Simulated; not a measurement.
**Pa: a sweep of LAPW's basis error target**

How much do the results for Pa depend on LAPW's basis error target?

Computed with an electronic-structure code (DFT, PBE, all-electron LAPW, scalar-relativistic, unless a step's input says otherwise).

## 1. Starting point

Symmetry: I4/mmm, No. 139, tetragonal system. The conventional cell has a = 3.940 Å, b = 3.940 Å, c = 3.244 Å, α = 90.00°, β = 90.00°, γ = 90.00°. Around Pa (site symmetry 4/mmm) lie 10 Pa at 3.22 to 3.24 Å.

Structure file:

```
Pa
1.0
    -1.97000    1.97000    1.62200
     1.97000   -1.97000    1.62200
     1.97000    1.97000   -1.62200
Pa
1
Direct
  0.00000 0.00000 0.00000
```

The geometry is a database entry used as it stands. It may stem from high pressure or temperature, or be incomplete, so it serves as a test cell.

## 2. With basis error target 0.03 eV/atom

Input file input.yaml:

```yaml
crystal:
  lattice:
    - [-1.97, 1.97, 1.622]
    - [1.97, -1.97, 1.622]
    - [1.97, 1.97, -1.622]
  atoms:
    - { symbol: Pa, position: [0.0, 0.0, 0.0] }
kpoints:
  mp_grid: { grid: [13, 13, 13] }
scf:
  occupations: { method: fermi_dirac, width: 0.05 }
hamiltonian:
  xc: pbe
  pseudopotentials: { kind: all_electron, lapw: { basis_error: 0.03 } }
output:
  forces: true
  stress: true
  eigenvalues: true
```

Launch:

```console
> dft run input.yaml --threads 1 --pin off --max-ram 2048MiB --backend cpu --events-out ev --progress --plain --runs-dir out
```

The log of the run, shortened:

```text
LAPW: plane waves up to 5.920 Å⁻¹, error target 3.0e-2 eV per atom; small_component_spin mean_spin; Pa in spheres of 1.612 Å, 29 of its electrons in bands, Dirac shells []
[...]
Pseudopotentials: kind: all_electron
Pseudopotential: Pa, LAPW, valence charge 29, Koelling and Harmon's equation, gaussian nucleus
Functional definition: PBE
[...]
Crystal: 1 atoms, lattice volume = 25.179 Å³
Basis set: ecut = 133.50817546001008 eV, 71 PW (Γ), exchange–correlation at level 2
Bands: 19, of which v1, the nominal top of the filled ones, is band 15 counted from 1 (14 counted from 0)
Symmetry: 16 space group operations
Space group: I4/mmm (ITA 139), of the structure as read, at distance tolerance 2.9e-5 Å
k-points: 196 of 2197
[...]
SCF iter   1: F=—  HF=-739900.790747 eV  |F-HF|=—  |Δ(HF+E_count)|=         —  Δρ=3.84e-2  dr2=3.10e-1  ethr=1.07e-3  ⟨swp⟩=2.3  Hψ=24098  notcnv=0
[...]
SCF iter  10: F=-739898.549907 eV  HF=-739898.549907 eV  |F-HF|=5.82e-9  |Δ(HF+E_count)|=   3.03e-9  Δρ=2.74e-6  dr2=2.21e-9  ethr=3.54e-10  ⟨swp⟩=2.0  Hψ=11229  notcnv=0
[...]
SCF converged after 10 iterations
Free energy (F): -739898.549907 eV
[...]
E sigma→0 (E₀):  -739898.538889 eV
Entropy (-TS):   -0.022037 eV (-22.037 meV/atom)
Fermi energy:    26.611767 eV
[...]
--- Forces (eV/Å), atoms counted from 1 ---
  atom   1  Pa    -0.00000000    -0.00000000     0.00000000
[...]
--- Stress (GPa, compression-positive) ---
       -0.576783       0.000000       0.000000
        0.000000      -0.576783       0.000000
        0.000000       0.000000      -2.921985
  P = ⅓ Tr σ = -1.3585 GPa (-13.585 kbar)
--- Band table (eV; the first three rows and the last of 196) ---
  k-point 0: bands = ["-167.3337", "-167.3337", "-167.2795", "-63.5036", "-63.4635", "-63.4469", "-63.4469", "-63.4302", "-15.2798", "10.0048", "10.0048", "10.4617", "21.9872", "26.2751", "26.2751", "26.4862", "27.2113", "28.4520", "28.4520"]
[...]
```

It took 5.4 s on 1 thread of AMD EPYC 9R45 (Zen 5), shared host; peak memory 0.33 GiB.

Read from it: pressure -1.36 GPa; no gap.

## 3. With basis error target 0.01 eV/atom

Changes to input.yaml since step 2:

```diff
@@ -13,3 +13,3 @@
   xc: pbe
-  pseudopotentials: { kind: all_electron, lapw: { basis_error: 0.03 } }
+  pseudopotentials: { kind: all_electron, lapw: { basis_error: 0.01 } }
 output:
```

Launch:

```console
> dft run input.yaml --threads 1 --pin off --max-ram 2048MiB --backend cpu --events-out ev --progress --plain --runs-dir out
```

The log of the run, shortened:

```text
LAPW: plane waves up to 6.388 Å⁻¹, error target 1.0e-2 eV per atom; small_component_spin mean_spin; Pa in spheres of 1.612 Å, 29 of its electrons in bands, Dirac shells []
band count auto-derived: 24 (N_el = 29.0; filled up to band 15; 19 by the electrons, moments and atoms)
[...]
[... 3 set-up lines as earlier in the session ...]
[...]
Crystal: 1 atoms, lattice volume = 25.179 Å³
Basis set: ecut = 155.48946229807927 eV, 123 PW (Γ), exchange–correlation at level 2
Bands: 24, of which v1, the nominal top of the filled ones, is band 15 counted from 1 (14 counted from 0)
[... 2 set-up lines as earlier in the session ...]
k-points: 196 of 2197
[...]
SCF iter   1: F=—  HF=-739900.792796 eV  |F-HF|=—  |Δ(HF+E_count)|=         —  Δρ=3.85e-2  dr2=3.10e-1  ethr=1.07e-3  ⟨swp⟩=2.1  Hψ=29157  notcnv=0
[...]
SCF iter  10: F=-739898.553371 eV  HF=-739898.553371 eV  |F-HF|=5.36e-9  |Δ(HF+E_count)|=   4.07e-9  Δρ=2.93e-6  dr2=2.61e-9  ethr=3.66e-10  ⟨swp⟩=2.0  Hψ=13376  notcnv=0
[...]
SCF converged after 10 iterations
Free energy (F): -739898.553371 eV
[...]
E sigma→0 (E₀):  -739898.542351 eV
Entropy (-TS):   -0.022039 eV (-22.039 meV/atom)
Fermi energy:    26.611359 eV
[...]
--- Forces (eV/Å), atoms counted from 1 ---
  atom   1  Pa    -0.00000000     0.00000000    -0.00000000
[...]
--- Stress (GPa, compression-positive) ---
       -0.607412       0.000000       0.000000
        0.000000      -0.607412       0.000000
        0.000000       0.000000      -2.943214
  P = ⅓ Tr σ = -1.3860 GPa (-13.860 kbar)
--- Band table (eV; the first three rows and the last of 196) ---
[... band rows left out ...]
[...]
```

Run time: 7 s. Hardware: 1 thread of AMD EPYC 9R45 (Zen 5), shared host; peak memory 0.38 GiB.

This run gives: pressure -1.39 GPa; no gap.

## 4. With basis error target 0.003 eV/atom

Changes to input.yaml since step 3:

```diff
@@ -13,3 +13,3 @@
   xc: pbe
-  pseudopotentials: { kind: all_electron, lapw: { basis_error: 0.01 } }
+  pseudopotentials: { kind: all_electron, lapw: { basis_error: 0.003 } }
 output:
```

Launch:

```console
> dft run input.yaml --threads 1 --pin off --max-ram 2048MiB --backend cpu --events-out ev --progress --plain --runs-dir out
```

The log of the run, shortened:

```text
LAPW: plane waves up to 6.889 Å⁻¹, error target 3.0e-3 eV per atom; small_component_spin mean_spin; Pa in spheres of 1.612 Å, 29 of its electrons in bands, Dirac shells []
band count auto-derived: 24 (N_el = 29.0; filled up to band 15; 19 by the electrons, moments and atoms)
[...]
[... 3 set-up lines as earlier in the session ...]
[...]
Crystal: 1 atoms, lattice volume = 25.179 Å³
Basis set: ecut = 180.8332443734196 eV, 159 PW (Γ), exchange–correlation at level 2
Bands: 24, of which v1, the nominal top of the filled ones, is band 15 counted from 1 (14 counted from 0)
[... 2 set-up lines as earlier in the session ...]
k-points: 196 of 2197
[...]
SCF iter   1: F=—  HF=-739900.793329 eV  |F-HF|=—  |Δ(HF+E_count)|=         —  Δρ=3.88e-2  dr2=3.10e-1  ethr=1.07e-3  ⟨swp⟩=2.2  Hψ=29175  notcnv=0
[...]
the basis was enlarged: its passes take 248.0 KiB over the memory plan, 1 of 1 planned eigensolver slots
[...]
SCF iter  10: F=-739898.554396 eV  HF=-739898.554396 eV  |F-HF|=4.31e-9  |Δ(HF+E_count)|=   7.65e-8  Δρ=4.23e-6  dr2=6.82e-9  ethr=5.88e-10  ⟨swp⟩=2.0  Hψ=13376  notcnv=0
[...]
SCF converged after 10 iterations
Free energy (F): -739898.554396 eV
[...]
E sigma→0 (E₀):  -739898.543375 eV
Entropy (-TS):   -0.022041 eV (-22.041 meV/atom)
Fermi energy:    26.611233 eV
[...]
--- Forces (eV/Å), atoms counted from 1 ---
  atom   1  Pa    -0.00000000    -0.00000000     0.00000000
[...]
--- Stress (GPa, compression-positive) ---
       -0.615286       0.000000      -0.000000
        0.000000      -0.615286      -0.000000
       -0.000000      -0.000000      -2.949125
  P = ⅓ Tr σ = -1.3932 GPa (-13.932 kbar)
--- Band table (eV; the first three rows and the last of 196) ---
[... band rows left out ...]
[...]
```

Wall time 8 s (1 thread of AMD EPYC 9R45 (Zen 5), shared host); peak memory 0.43 GiB.

In short: pressure -1.39 GPa; no gap.

## 5. With basis error target 0.0001 eV/atom

Changes to input.yaml since step 4:

```diff
@@ -13,3 +13,3 @@
   xc: pbe
-  pseudopotentials: { kind: all_electron, lapw: { basis_error: 0.003 } }
+  pseudopotentials: { kind: all_electron, lapw: { basis_error: 0.0001 } }
 output:
```

Launch:

```console
> dft run input.yaml --threads 1 --pin off --max-ram 2048MiB --backend cpu --events-out ev --progress --plain --runs-dir out
```

The log of the run, shortened:

```text
LAPW: plane waves up to 8.246 Å⁻¹, error target 1.0e-4 eV per atom; small_component_spin mean_spin; Pa in spheres of 1.612 Å, 31 of its electrons in bands, Dirac shells []
band count auto-derived: 25 (N_el = 31.0; filled up to band 16; 20 by the electrons, moments and atoms)
[...]
[... 1 set-up line as earlier in the session ...]
Pseudopotential: Pa, LAPW, valence charge 31, Koelling and Harmon's equation, gaussian nucleus
[... 1 set-up line as earlier in the session ...]
[...]
Crystal: 1 atoms, lattice volume = 25.179 Å³
Basis set: ecut = 259.0946851363252 eV, 265 PW (Γ), exchange–correlation at level 2
Bands: 25, of which v1, the nominal top of the filled ones, is band 16 counted from 1 (15 counted from 0)
[... 2 set-up lines as earlier in the session ...]
k-points: 196 of 2197
[...]
SCF iter   1: F=—  HF=-739900.793497 eV  |F-HF|=—  |Δ(HF+E_count)|=         —  Δρ=3.92e-2  dr2=3.10e-1  ethr=1.00e-3  ⟨swp⟩=2.2  Hψ=30012  notcnv=0
[...]
the basis was enlarged: its passes take 4.1 MiB over the memory plan, 1 of 1 planned eigensolver slots
[...]
SCF iter  10: F=-739898.554775 eV  HF=-739898.554775 eV  |F-HF|=4.89e-9  |Δ(HF+E_count)|=   7.38e-8  Δρ=4.33e-6  dr2=6.91e-9  ethr=5.91e-10  ⟨swp⟩=2.0  Hψ=13964  notcnv=0
[...]
SCF converged after 10 iterations
Free energy (F): -739898.554775 eV
[...]
E sigma→0 (E₀):  -739898.543755 eV
Entropy (-TS):   -0.022039 eV (-22.039 meV/atom)
Fermi energy:    26.611223 eV
[...]
--- Forces (eV/Å), atoms counted from 1 ---
  atom   1  Pa     0.00000000    -0.00000000     0.00000000
[...]
--- Stress (GPa, compression-positive) ---
       -0.616686       0.000000       0.000000
        0.000000      -0.616686      -0.000000
        0.000000      -0.000000      -2.950658
  P = ⅓ Tr σ = -1.3947 GPa (-13.947 kbar)
--- Band table (eV; the first three rows and the last of 196) ---
[... band rows left out ...]
[...]
```

It took 14 s on 1 thread of AMD EPYC 9R45 (Zen 5), shared host; peak memory 0.59 GiB.

Read from it: pressure -1.39 GPa; no gap.

## 6. The sweep in one table

| basis error target (eV/atom) | energy from the last row (meV/atom) | pressure (GPa) | SCF cycles, all passes | time |
| --- | --- | --- | --- | --- |
| 0.03 | 4.87 | -1.36 | 10 | 5.4 s |
| 0.01 | 1.40 | -1.39 | 10 | 7 s |
| 0.003 | 0.38 | -1.39 | 10 | 8 s |
| 0.0001 | 0.00 | -1.39 | 10 | 14 s |

Energies are those extrapolated to zero smearing.

## 7. Outcome

| quantity | value |
| --- | --- |
| energy error of the loosest run (LAPW) | 4.9 meV/atom |
| within 1 meV/atom from | basis error target 0.003 |
| pressure, lowest to highest (LAPW) | -1.39 to -1.36 GPa |

In words: The loosest usable run is off by 4.9 meV/atom from the tightest; from basis error target 0.003 on, all lie within 1 meV/atom of it. The energy falls at every step, as a growing basis should make it. The pressure spans 0.04 GPa (LAPW). The tightest run took 14 s against 5.4 s for the loosest. Spin-orbit coupling is left out, though the cell holds Pa; in elements this heavy it can shift bands and gaps by tenths of an eV. The 5f states are treated without spin polarisation or U, which may not suit them.
